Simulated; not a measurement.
# OsO₂: strain energy, fitted

OsO₂, P4_2/mnm, a = 4.509 Å, c = 3.206 Å. The structure is a Materials Project entry; whether it is the stable form wasn't checked. The program: PBE, PAW, 420 eV, Γ-centred 8×8×12 mesh on 6 atoms, Gaussian smearing 0.10 eV; no spin polarisation. Series: uniaxial strain along c, with a, b and atoms relaxed; x is the strain in per cent. y is the free energy over the unstrained cell, V0 = 10.861 Å³/atom.

| x (%) | y (meV/atom) |
| --- | --- |
| -6.0 | ? |
| -4.0 | 23.38 |
| -2.0 | 6.29 |
| 0.0 | 0.00 |
| 2.0 | 6.54 |
| 4.0 | 26.02 |
| 6.0 | 57.94 |

Task: Fit y = c2 x² + c3 x³ to the other rows, turn c2 into a modulus, and predict the missing energy.

Result: Least squares on the rows shown. y = 1.5311 x² + 0.014194 x³. In eV per unit strain² c2 is 15.31; this is Young's modulus along the axis (E = ½ Y V0 ε²): 2 × 15.31 × 160.2 / (10.861) = 452 GPa. With a term in x⁴ added, the coefficient of x² becomes 1.595, 4 % more, which shows how far this figure hangs on the form. At x = -6.0 the fit asked for gives 52.05 meV/atom. The run gave 40.08 meV/atom, so the fit is 11.97 meV/atom too high, 21 % of the span of the series, against an rms of 0.36 meV/atom on the fitted rows. The row lies outside the fitted range. With a term in x⁴ added, a fit to the same known rows predicts 48.93 meV/atom, which recovers part of the miss; the known rows don't hold the rest.

Spin–orbit coupling is left out, which can shift energies with elements as heavy as these.

Wall time of the runs with 6 atoms in the input, where recorded: PBE single point, 8.1 s on one thread of Arm Neoverse V2; PBE cell relaxation (6 runs), 83 s to 1.9 min each on one thread of Arm Neoverse V1. Launch command: `dft run input.yaml --threads 1 --pin off --max-ram 2560MiB --backend cpu --events-out ev --progress --plain --runs-dir out`. The times give a sense of scale, and aren't a controlled comparison. The hosts were shared, and the program was a development build.
